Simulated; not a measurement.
Here is a calculation.

The input input.yaml:

```yaml
crystal:
  lattice:
    - [4.2339101657, 0.0, 0.0]
    - [-2.1169550828, 3.6666737608, 0.0]
    - [0.0, 0.0, 4.870924]
  atoms:
    - { symbol: Ti, position: [0.3333333333, 0.6666666667, 0.25] }
    - { symbol: Ti, position: [0.6666666667, 0.3333333333, 0.75] }
    - { symbol: P, position: [0.6666666667, 0.3333333333, 0.25] }
    - { symbol: P, position: [0.3333333333, 0.6666666667, 0.75] }
hamiltonian:
  xc: r2scan
  pseudopotentials: { kind: paw }
  hubbard: { sites: [{ species: Ti, l: d, u_eff: 4.0 }] }
kpoints:
  mp_grid: { grid: [7, 7, 6] }
scf:
  occupations: { method: fermi_dirac, width: 0.05 }
output:
  forces: true
  stress: true
  eigenvalues: true
  write_density: true
  write_potential: true
  elf: true
  volumetric_format: npy
relax:
  f_tol: 0.01
  max_steps: 40
  cell: { stress_tol: 0.05 }
```

Potentials or basis: built-in PAW.

Launch:

```sh
$ dft run input.yaml --threads 2 --pin off --max-ram 5632MiB --backend cpu --events-out ev --progress --plain --runs-dir out
```

What does it give for the space group after relaxing (to 0.05 Å)?

P6_3/mmc (No. 194).

Predict the relaxed cell.

a = 4.281 Å, b = 4.281 Å, c = 4.927 Å, α = 90.00°, β = 90.00°, γ = 120.00°.

Estimate the relaxed volume.

19.55 Å³/atom.

Final structure:
```
Ti P
1.0
     4.28138    0.00000    0.00000
    -2.14069    3.70779    0.00000
     0.00000    0.00000    4.92704
Ti P
2 2
Direct
  0.33333 0.66667 0.25000
  0.66667 0.33333 0.75000
  0.66667 0.33333 0.25000
  0.33333 0.66667 0.75000
```

Caveat: U without spin polarisation on a metal has little footing; the PAW data sets come from PBE, with cores solved anew for the run's functional, which leaves a small shift of forces and pressure; the U is typed as a test and isn't derived for this compound.

Timing: the r2SCAN+U cell relaxation behind this (4 atoms in its input) took 28 s of wall time on 2 threads of Arm Neoverse V2, with a peak memory of 0.6 GiB. The host was shared, and the program was a development build.
